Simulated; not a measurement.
# CsTiS2 (R3m): a series of runs

Aim: see how the results for CsTiS2 move with the level of theory and the settings. Levels: PBE, PBEsol. Tasks: single point.

All numbers are computed with an electronic-structure code; they aren't measurements. Logs are shortened: lines on timing, memory, paths and dates and some standing lists are left out, and cuts for length are marked.

### Step 1. The structure

The structure is trigonal, space group R3m (No. 160). The conventional cell has a = 3.730 Å, b = 3.730 Å, c = 23.894 Å, α = 90.00°, β = 90.00°, γ = 120.00°. Around Cs (site symmetry 3m) lie 6 S at 3.36 to 3.45 Å and 6 Cs at 3.73 Å. Ti (site symmetry 3m) has 6 S at 2.54 Å as nearest neighbours. S (site symmetry 3m) is surrounded by 3 Ti at 2.54 Å. S (site symmetry 3m) has 3 Ti at 2.54 Å as nearest neighbours.

The cell comes from a database or a generator and needn't be the stable form of this composition.

### Step 2. Single point, PBE

input.yaml

```yaml
crystal:
  lattice:
    - [1.8650761316, 1.0768022066, 7.964775]
    - [-1.8650761316, 1.0768022066, 7.964775]
    - [0.0, -2.1536044133, 7.964775]
  atoms:
    - { symbol: Cs, position: [0.83316, 0.83316, 0.83316] }
    - { symbol: Ti, position: [0.00247867, 0.00247867, 0.00247867] }
    - { symbol: S, position: [0.39182367, 0.39182367, 0.39182367] }
    - { symbol: S, position: [0.61253733, 0.61253733, 0.61253733] }
kpoints:
  mp_grid: { grid: [8, 8, 8] }
scf:
  occupations: { method: gaussian, width: 0.05 }
hamiltonian:
  xc: pbe
  pseudopotentials: { kind: all_electron, lapw: { basis_error: 0.002 } }
output:
  forces: true
  stress: true
  eigenvalues: true
```

Potentials or basis: all-electron LAPW, scalar-relativistic.

Started as:

```console
$ dft run input.yaml --threads 2 --pin off --max-ram 6144MiB --backend cpu --events-out ev --progress --plain --runs-dir out
```

Standard output:

```text
Warning: RAYON_NUM_THREADS=2 ignored (pool sized by the plan → 2); use --threads N
LAPW: plane waves up to 7.424 Å⁻¹, error target 2.0e-3 eV per atom; small_component_spin mean_spin; S in spheres of 1.136 Å, 14 of its electrons in bands, Dirac shells []; Ti in spheres of 1.399 Å, 12 of its electrons in bands, Dirac shells []; Cs in spheres of 1.399 Å, 27 of its electrons in bands, Dirac shells [] (how accurate: hamiltonian.pseudopotentials.lapw.basis_error, Limitations)
Engine: dft, aarch64-unknown-linux-gnu
Pseudopotentials: kind: all_electron
Pseudopotential: Cs, LAPW, valence charge 27, lapw/all_electron/scalar/gaussian/Cs, Koelling and Harmon's equation, gaussian nucleus
Pseudopotential: Ti, LAPW, valence charge 12, lapw/all_electron/scalar/gaussian/Ti, Koelling and Harmon's equation, gaussian nucleus
Pseudopotential: S, LAPW, valence charge 14, lapw/all_electron/scalar/gaussian/S, Koelling and Harmon's equation, gaussian nucleus
Functional definition: PBE
  parameter kappa = 0.804
  parameter beta = 0.06672455060314922
  exchange = pbe_x(kappa = kappa, mu = beta*pi^2/3)
  correlation = pbe_c(beta = beta)
Crystal: 4 atoms, lattice volume = 95.975 Å³
Basis set: ecut = 209.98479474634524 eV, 673 PW (Γ), FFT grids on a1−a3, a2−a3, a3, exchange–correlation at level 2
Bands: 41, of which v1, the nominal top of the filled ones, is band 34 counted from 1 (33 counted from 0)
Symmetry: 6 space group operations
Space group: R3m (ITA 160), of the structure as read, at distance tolerance 4.6e-5 Å
k-points: 65 of 512 (time reversal used)
Non-local potential: Cs, projectors of the file, none
Non-local potential: Ti, projectors of the file, none
Non-local potential: S, projectors of the file, none
Initial density: superposition of atomic densities (chi_scale 0.1, normalization cell, long waves kept (reshape's long-wave potential 0.59 eV rms))
Initial wavefunctions: plane waves of lowest kinetic energy (no species holds an atomic orbital)
Functional: x = pbe(κ = 0.804, μ = 0.2195149727645171), c = pbe(β = 0.06672455060314922)
iter 1 solved again at ethr=3.91e-3 eV; its pass at ethr=1.00e-1 eV (dr2=2.62e0 eV) is discarded
SCF iter   1: F=—  HF=-256850.228958 eV  |F-HF|=—  |Δ(HF+E_count)|=         —  Δρ=3.72e-2  dr2=2.62e0  ethr=3.91e-3  ⟨swp⟩=2.0  Hψ=18123  notcnv=0
preconditioner: auto → Resta (q_TF=auto, 2.570 Å⁻¹)  ε∞=4.7  [insulator: Δε(μ)=0.138 eV  Ē_g=9.506 eV  σ=0.050 eV  W_gap=0.55  n_scr=30 (ndim 8)  ℏωp=18.2 eV  f_vac=0.008  D(μ)=5.30/eV (n_scr^D=44)  ε∞_Penn≈4.7]
SCF iter   2: F=—  HF=-256849.824735 eV  |F-HF|=—  |Δ(HF+E_count)|=   4.04e-1  Δρ=2.43e-2  dr2=2.47e0  ethr=3.91e-3  ⟨swp⟩=3.0  Hψ=8470  notcnv=0
preconditioner: auto → Kerker (q_TF=auto, 2.570 Å⁻¹)  [metal: Δε(μ)=0.040 eV  Ē_g=8.399 eV  σ=0.050 eV  W_gap=0.38  n_scr=30 (ndim 8)  ℏωp=18.2 eV  f_vac=0.016 (ignored in choosing the arm: the first look at the density read no void)  D(μ)=7.18/eV (n_scr^D=74)]
SCF iter   3: F=—  HF=-256849.425226 eV  |F-HF|=—  |Δ(HF+E_count)|=   4.00e-1  Δρ=1.69e-2  dr2=8.24e-1  ethr=3.69e-3  ⟨swp⟩=2.7  Hψ=7016  notcnv=0
SCF iter   4: F=—  HF=-256849.286233 eV  |F-HF|=—  |Δ(HF+E_count)|=   1.39e-1  Δρ=7.68e-3  dr2=4.49e-1  ethr=1.23e-3  ⟨swp⟩=3.0  Hψ=8006  notcnv=0
SCF iter   5: F=—  HF=-256849.208103 eV  |F-HF|=—  |Δ(HF+E_count)|=   7.81e-2  Δρ=3.07e-3  dr2=7.86e-2  ethr=6.71e-4  ⟨swp⟩=3.0  Hψ=7889  notcnv=0  defer=1
SCF iter   6: F=—  HF=-256849.195904 eV  |F-HF|=—  |Δ(HF+E_count)|=         —  Δρ=1.78e-3  dr2=1.41e-2  ethr=1.17e-4  ⟨swp⟩=2.0  Hψ=8090  notcnv=0
the basis was enlarged: its passes take 3.5 MiB over the memory plan, 2 of 2 planned eigensolver slots
SCF iter   7: F=—  HF=-256849.191419 eV  |F-HF|=—  |Δ(HF+E_count)|=   4.48e-3  Δρ=1.12e-3  dr2=5.88e-3  ethr=2.11e-5  ⟨swp⟩=3.0  Hψ=8499  notcnv=0
SCF iter   8: F=—  HF=-256849.191079 eV  |F-HF|=—  |Δ(HF+E_count)|=   3.41e-4  Δρ=9.51e-4  dr2=2.36e-3  ethr=8.78e-6  ⟨swp⟩=2.0  Hψ=7819  notcnv=0
iter 9 solved again at ethr=1.13e-7 eV; its pass at ethr=3.53e-6 eV (dr2=7.60e-5 eV) is discarded
SCF iter   9: F=—  HF=-256849.190469 eV  |F-HF|=—  |Δ(HF+E_count)|=   6.09e-4  Δρ=2.15e-4  dr2=7.54e-5  ethr=1.13e-7  ⟨swp⟩=2.0  Hψ=13291  notcnv=0
SCF iter  10: F=—  HF=-256849.190487 eV  |F-HF|=—  |Δ(HF+E_count)|=   1.74e-5  Δρ=1.16e-4  dr2=3.18e-5  ethr=1.13e-7  ⟨swp⟩=3.0  Hψ=8282  notcnv=0
SCF iter  11: F=—  HF=-256849.190483 eV  |F-HF|=—  |Δ(HF+E_count)|=   3.47e-6  Δρ=3.03e-5  dr2=2.27e-6  ethr=4.75e-8  ⟨swp⟩=2.4  Hψ=7851  notcnv=0
SCF iter  12: F=—  HF=-256849.190484 eV  |F-HF|=—  |Δ(HF+E_count)|=   9.33e-7  Δρ=1.10e-5  dr2=3.52e-7  ethr=3.39e-9  ⟨swp⟩=3.0  Hψ=8269  notcnv=0
SCF iter  13: F=—  HF=-256849.190484 eV  |F-HF|=—  |Δ(HF+E_count)|=   4.74e-8  Δρ=6.56e-6  dr2=1.10e-7  ethr=5.25e-10  ⟨swp⟩=3.0  Hψ=8277  notcnv=0
SCF iter  14: F=-256849.190484 eV  HF=-256849.190484 eV  |F-HF|=2.15e-9  |Δ(HF+E_count)|=   1.63e-8  Δρ=2.44e-6  dr2=1.32e-8  ethr=1.64e-10  ⟨swp⟩=2.3  Hψ=7840  notcnv=0
SCF 1 converged in 14 iterations: F = -256849.190484 eV  dr2 = 1.32e-8
SCF converged after 14 iterations
Free energy (F): -256849.190484 eV
Harris-Foulkes:  -256849.190484 eV  (|F-HF|=2.15e-9)
Internal energy: -256849.184570 eV  (E = F + TS)
E sigma→0 (E₀):  -256849.187527 eV
Entropy (-TS):   -0.005914 eV (-1.479 meV/atom)
Fermi energy:    10.909315 eV
--- Per-component energies (eV) ---
  E_band       = -4501.731355
  E_kinetic    = 270530.651992
  E_xc         = -7786.579508
  E_electrostatic = -519593.257053  (all electrons and nuclei)
  E_smearing   = -0.005914  (= −TS)
  E_closure    = 0.000000  (closes the sum)
  E_atoms      = -256828.499098  (free atoms, spherical and without spin; not in F)
  Σ components = -256849.190484   (vs F -256849.190484, Δ=0.00e0)
  Basis errors (estimates in eV, not in F): energy 8.2e-4 per atom: plane waves 7.5e-4 (4.3e-4 summed), levels above the bands 0.0e0, relativity 8.0e-8, radial functions 7.2e-5, core shells 6.4e-8; eigenvalues (radial functions only) 6.7e-6; not estimated: angular momenta, meshes, grids; target (lapw.basis_error) 2.0e-3; muffin-tin radii S 1.136 Å, Ti 1.399 Å, Cs 1.399 Å
--- Forces (eV/Å), atoms counted from 1 ---
  atom   1  Cs     0.00000000     0.00000000    -0.02319009
  atom   2  Ti     0.00000000    -0.00000000     0.02595381
  atom   3  S      0.00000000    -0.00000000     0.06385540
  atom   4  S     -0.00000000     0.00000000    -0.06655442
  max |Σ_I F_I| component: 6.47e-5 eV/Å
--- Stress (GPa, compression-positive) ---
       -1.464943       0.000000      -0.000000
        0.000000      -1.464943      -0.000000
       -0.000000      -0.000000       0.060443
  P = ⅓ Tr σ = -0.9565 GPa (-9.565 kbar)
--- Band table (eV; the first three rows and the last of 65) ---
  k-point 0: bands = ["-205.4961", "-194.8886", "-194.8168", "-146.0512", "-146.0512", "-146.0024", "-139.6645", "-139.6645", "-139.6531", "-139.5929", "-139.5929", "-139.5828", "-59.5915", "-59.5915", "-59.5468", "-59.5468", "-59.5359", "-47.1817", "-23.4423", "-23.4423", "-23.3081", "-12.4981", "-2.9747", "-2.2001", "1.1816", "1.8816", "1.8816", "5.7568", "7.2596", "7.2596", "9.1675", "9.3406", "9.3406", "10.8706", "10.8706", "11.1546", "12.4208", "13.2205", "13.2205", "14.8355", "15.0093"]
  k-point 1: bands = ["-205.4961", "-194.8886", "-194.8168", "-146.0512", "-146.0512", "-146.0024", "-139.6645", "-139.6645", "-139.6531", "-139.5929", "-139.5929", "-139.5828", "-59.5914", "-59.5914", "-59.5468", "-59.5468", "-59.5358", "-47.1812", "-23.4496", "-23.4439", "-23.3068", "-12.4427", "-2.8642", "-2.1362", "1.1743", "1.4538", "1.7911", "5.9615", "7.0502", "7.3041", "8.5176", "9.0406", "9.1120", "10.9208", "11.1513", "11.4571", "12.8083", "12.9130", "13.0835", "14.3810", "15.4044"]
  k-point 2: bands = ["-205.4961", "-194.8886", "-194.8168", "-146.0512", "-146.0512", "-146.0024", "-139.6645", "-139.6645", "-139.6531", "-139.5929", "-139.5929", "-139.5828", "-59.5914", "-59.5912", "-59.5469", "-59.5468", "-59.5357", "-47.1800", "-23.4672", "-23.4480", "-23.3035", "-12.3040", "-2.5782", "-1.9871", "0.5911", "1.1661", "1.5837", "6.3243", "6.5998", "7.3781", "7.4103", "8.5502", "8.7103", "10.7925", "11.4771", "11.7574", "12.7366", "12.8459", "13.0281", "14.9571", "15.4687"]
  k-point 64: bands = ["-205.4961", "-194.8886", "-194.8168", "-146.0512", "-146.0512", "-146.0024", "-139.6645", "-139.6645", "-139.6531", "-139.5929", "-139.5929", "-139.5828", "-59.5915", "-59.5915", "-59.5468", "-59.5468", "-59.5359", "-47.1817", "-23.4423", "-23.4423", "-23.3081", "-12.4978", "-3.1410", "-1.8870", "0.8713", "1.8814", "1.8814", "6.4462", "7.2673", "7.2673", "8.2688", "9.3321", "9.3321", "10.8639", "10.8639", "11.5109", "12.2042", "13.1236", "13.1236", "14.8594", "15.1971"]
```

Wall time 54 s (2 threads of Arm Neoverse V2, shared host); peak memory 0.51 GiB.

Results:

```
Free energy            : -256849.1905 eV
Pressure               : -1.0 GPa
Largest force          : 0.067 eV/Å
Band gap on the k mesh : none (metal or under the smearing width)
```

Forces in eV/Å, atoms in the order of the input:
```
Cs   0.000  0.000 -0.023
Ti   0.000  0.000  0.026
S    0.000  0.000  0.064
S    0.000  0.000 -0.067
```

The run has no spin-orbit coupling, so splittings on Cs are missing.

### Step 3. Single point, PBEsol

input.yaml: that of step 2 with these lines changed.

```diff
@@ -13,5 +13,5 @@
 scf:
-  occupations: { method: gaussian, width: 0.05 }
+  occupations: { method: gaussian, width: 0.1 }
 hamiltonian:
-  xc: pbe
+  xc: pbesol
   pseudopotentials: { kind: all_electron, lapw: { basis_error: 0.002 } }
```

Potentials or basis: all-electron LAPW, scalar-relativistic.

Started as:

```console
$ dft run input.yaml --threads 2 --pin off --max-ram 6144MiB --backend cpu --events-out ev --progress --plain --runs-dir out
```

Standard output:

```text
Warning: RAYON_NUM_THREADS=2 ignored (pool sized by the plan → 2); use --threads N
LAPW: plane waves up to 7.423 Å⁻¹, error target 2.0e-3 eV per atom; small_component_spin mean_spin; S in spheres of 1.137 Å, 14 of its electrons in bands, Dirac shells []; Ti in spheres of 1.398 Å, 12 of its electrons in bands, Dirac shells []; Cs in spheres of 1.398 Å, 27 of its electrons in bands, Dirac shells [] (how accurate: hamiltonian.pseudopotentials.lapw.basis_error, Limitations)
Engine: dft, aarch64-unknown-linux-gnu
Pseudopotentials: kind: all_electron
Pseudopotential: Cs, LAPW, valence charge 27, lapw/all_electron/scalar/gaussian/Cs, Koelling and Harmon's equation, gaussian nucleus
Pseudopotential: Ti, LAPW, valence charge 12, lapw/all_electron/scalar/gaussian/Ti, Koelling and Harmon's equation, gaussian nucleus
Pseudopotential: S, LAPW, valence charge 14, lapw/all_electron/scalar/gaussian/S, Koelling and Harmon's equation, gaussian nucleus
Functional definition: PBEsol
  exchange = pbesol_x
  correlation = pbesol_c
Crystal: 4 atoms, lattice volume = 95.975 Å³
Basis set: ecut = 209.95167122251746 eV, 673 PW (Γ), FFT grids on a1−a3, a2−a3, a3, exchange–correlation at level 2
Bands: 41, of which v1, the nominal top of the filled ones, is band 34 counted from 1 (33 counted from 0)
Symmetry: 6 space group operations
Space group: R3m (ITA 160), of the structure as read, at distance tolerance 4.6e-5 Å
k-points: 65 of 512 (time reversal used)
Non-local potential: Cs, projectors of the file, none
Non-local potential: Ti, projectors of the file, none
Non-local potential: S, projectors of the file, none
Initial density: superposition of atomic densities (chi_scale 0.1, normalization cell, long waves kept (reshape's long-wave potential 0.59 eV rms))
[... 19 lines left out ...]
SCF iter  13: F=-256704.466897 eV  HF=-256704.466897 eV  |F-HF|=8.36e-8  |Δ(HF+E_count)|=   1.31e-7  Δρ=5.35e-6  dr2=8.08e-8  ethr=3.48e-10  ⟨swp⟩=3.0  Hψ=8129  notcnv=0
SCF 1 converged in 13 iterations: F = -256704.466897 eV  dr2 = 8.08e-8
the search or the solves at the SCF's close seem to have found levels that the self-consistency loop had missed (the run counts 2). By its estimate they hold under 1e-12 electrons; where the run keeps them, the occupations were computed again with them
SCF converged after 13 iterations
Free energy (F): -256704.466897 eV
Harris-Foulkes:  -256704.466897 eV  (|F-HF|=8.36e-8)
Internal energy: -256704.444590 eV  (E = F + TS)
E sigma→0 (E₀):  -256704.455744 eV
Entropy (-TS):   -0.022307 eV (-5.577 meV/atom)
Fermi energy:    10.754428 eV
--- Per-component energies (eV) ---
  E_band       = -4502.022046
  E_kinetic    = 270350.127348
  E_xc         = -7638.287571
  E_electrostatic = -519416.284367  (all electrons and nuclei)
  E_smearing   = -0.022307  (= −TS)
  E_closure    = 0.000000  (closes the sum)
  E_atoms      = -256682.363499  (free atoms, spherical and without spin; not in F)
  Σ components = -256704.466897   (vs F -256704.466897, Δ=0.00e0)
  Basis errors (estimates in eV, not in F): energy 8.3e-4 per atom: plane waves 7.5e-4 (4.3e-4 summed), levels above the bands 0.0e0, relativity 4.7e-8, radial functions 7.2e-5, core shells 6.7e-8; eigenvalues (radial functions only) 6.5e-6; not estimated: angular momenta, meshes, grids; target (lapw.basis_error) 2.0e-3; muffin-tin radii S 1.137 Å, Ti 1.398 Å, Cs 1.398 Å
--- Forces (eV/Å), atoms counted from 1 ---
  atom   1  Cs     0.00000000     0.00000000    -0.04824324
  atom   2  Ti     0.00000000    -0.00000000     0.04039223
  atom   3  S      0.00000000     0.00000000    -0.04574603
  atom   4  S      0.00000000    -0.00000000     0.05371037
  max |Σ_I F_I| component: 1.13e-4 eV/Å
--- Stress (GPa, compression-positive) ---
       -4.567686       0.000000       0.000000
        0.000000      -4.567686      -0.000000
        0.000000      -0.000000      -2.963391
  P = ⅓ Tr σ = -4.0329 GPa (-40.329 kbar)
--- Band table (eV; the first three rows and the last of 65) ---
  k-point 0: bands = ["-205.2673", "-194.6314", "-194.5604", "-145.9108", "-145.9108", "-145.8614", "-139.6884", "-139.6884", "-139.6769", "-139.6177", "-139.6177", "-139.6075", "-59.5889", "-59.5889", "-59.5439", "-59.5439", "-59.5328", "-47.0705", "-23.4331", "-23.4331", "-23.3030", "-12.5749", "-3.0818", "-2.2963", "1.1082", "1.8454", "1.8454", "5.6014", "7.1336", "7.1336", "9.0658", "9.2410", "9.2410", "10.7234", "10.7234", "10.9702", "12.2166", "13.1099", "13.1099", "14.5823", "14.8755"]
  k-point 1: bands = ["-205.2673", "-194.6314", "-194.5604", "-145.9108", "-145.9108", "-145.8614", "-139.6884", "-139.6884", "-139.6769", "-139.6177", "-139.6177", "-139.6075", "-59.5889", "-59.5888", "-59.5439", "-59.5439", "-59.5328", "-47.0699", "-23.4407", "-23.4349", "-23.3016", "-12.5190", "-2.9695", "-2.2310", "1.1003", "1.4059", "1.7532", "5.8123", "6.9198", "7.1793", "8.3956", "8.9324", "9.0093", "10.7711", "11.0121", "11.2949", "12.6153", "12.7703", "12.9687", "14.2121", "15.1606"]
  k-point 2: bands = ["-205.2673", "-194.6314", "-194.5604", "-145.9108", "-145.9108", "-145.8614", "-139.6884", "-139.6884", "-139.6769", "-139.6177", "-139.6177", "-139.6075", "-59.5889", "-59.5886", "-59.5439", "-59.5439", "-59.5327", "-47.0687", "-23.4588", "-23.4391", "-23.2983", "-12.3789", "-2.6785", "-2.0783", "0.5256", "1.0909", "1.5423", "6.1839", "6.4582", "7.2414", "7.2884", "8.4348", "8.5979", "10.6356", "11.3407", "11.6129", "12.5719", "12.6824", "12.9140", "14.7542", "15.2654"]
  k-point 64: bands = ["-205.2673", "-194.6314", "-194.5604", "-145.9108", "-145.9108", "-145.8614", "-139.6884", "-139.6884", "-139.6769", "-139.6177", "-139.6177", "-139.6075", "-59.5889", "-59.5889", "-59.5438", "-59.5438", "-59.5328", "-47.0705", "-23.4331", "-23.4331", "-23.3030", "-12.5746", "-3.2501", "-1.9768", "0.7850", "1.8452", "1.8452", "6.3163", "7.1414", "7.1414", "8.1252", "9.2326", "9.2326", "10.7165", "10.7165", "11.3626", "11.9858", "13.0080", "13.0080", "14.6058", "15.0704"]
```

Wall time 50 s (2 threads of Arm Neoverse V2, shared host); peak memory 0.51 GiB.

What came out:

| Quantity | Value |
| --- | --- |
| Free energy | -256704.4669 eV |
| Pressure | -4.0 GPa |
| Largest force | 0.054 eV/Å |
| Band gap on the k mesh | none (metal or under the smearing width) |

Forces in eV/Å, atoms in the order of the input:
```
Cs   0.000  0.000 -0.048
Ti   0.000  0.000  0.040
S    0.000  0.000 -0.046
S    0.000  0.000  0.054
```

Stress tensor (GPa, compression positive):
```
-4.57  0.00  0.00
 0.00 -4.57  0.00
 0.00  0.00 -2.96
```

The run has no spin-orbit coupling, so splittings on Cs are missing.
